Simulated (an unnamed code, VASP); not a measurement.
**NiO2 in VASP and in the unnamed code**

Contents of POSCAR:

```
NiO2
1.0
    2.4377000000     -1.4070500000      0.0000000000
    2.4377000000      1.4070500000      0.0000000000
   -1.6073200000      0.0000000000      4.5253100000
Ni O
1 2
Direct
    0.0000000000      0.0000000000      0.0000000000
    0.7380000000      0.7380000000      0.2310000000
    0.2620000000      0.2620000000      0.7690000000
```

Contents of INCAR.step1:

```
SYSTEM = NiO2
PREC = Accurate
ENCUT = 600
ISMEAR = 0
SIGMA = 0.1
LREAL = .False.
LASPH = .True.
NELM = 100
GGA = PE
ALGO = Normal
EDIFF = 1E-4
LWAVE = .True.
LCHARG = .False.
```

INCAR.step2

```
SYSTEM = NiO2
PREC = Accurate
ENCUT = 600
EDIFF = 1E-7
ISMEAR = 0
SIGMA = 0.1
LREAL = .False.
LASPH = .True.
NELM = 100
ALGO = Normal
ISIF = 3
LWAVE = .False.
LCHARG = .False.
METAGGA = R2SCAN
LMIXTAU = .True.
IBRION = 2
NSW = 100
EDIFFG = -0.05
ISTART = 1
```

File KPOINTS:

```
Automatic mesh
0
Gamma
  8 8 4
  0 0 0
```

Input for the unnamed code:

```yaml
crystal:
  lattice:
    - [2.4377, -1.40705, 0.0]
    - [2.4377, 1.40705, 0.0]
    - [-1.60732, 0.0, 4.52531]
  atoms:
    - { symbol: Ni, position: [0.0, 0.0, 0.0] }
    - { symbol: O, position: [0.738, 0.738, 0.231] }
    - { symbol: O, position: [0.262, 0.262, 0.769] }
basis:
  ecutwfc: 500
kpoints:
  mp_grid: { grid: [8, 8, 4] }
hamiltonian:
  xc: r2scan
scf:
  occupations: { method: gaussian, width: 0.1 }
output:
  forces: true
  stress: true
  eigenvalues: true
relax:
  adjacent_minimum: "off"
  f_tol: 0.05
  max_steps: 80
  cell: { stress_tol: 0.5 }
```

Alike in both runs: task relaxation of cell and atoms; functional r2SCAN; k mesh 8 × 8 × 4; occupations gaussian, width 0.1 eV; no spin polarisation.

|  | VASP | unnamed code |
| --- | --- | --- |
| version | VASP 6.6.1 | unnamed code |
| potentials or method | VASP PAW PBE potentials, release 64 (Ni, O) | scalar-relativistic, plane waves, PAW |
| plane-wave cutoff (eV) | 600 | 500 |
| valence electrons in the cell | 22 | 30 |

```tsv
	VASP	unnamed code	unnamed code less VASP
gap on the k mesh at the Fermi level, each at its own relaxed structure (eV)	1.33	1.49	+0.154
relaxed volume (Å³/atom)	9.95	10.30	+0.354
relaxed cell length with the largest relative difference (Å)	4.706	4.893	+0.1867
energy change over the relaxation (meV/atom)	-91	-102	-10.5
```

The two sets of potentials don't hold the same shells in valence.

Caveats: the PAW data sets were made with another functional, which shifts forces and pressure a little (VASP); the relaxation stopped at a loose force limit of 0.05 eV/Å, so its end isn't a converged minimum. r2SCAN opens gaps a little over a GGA but as a rule still falls short of measured ones. A k mesh can miss the band edges.
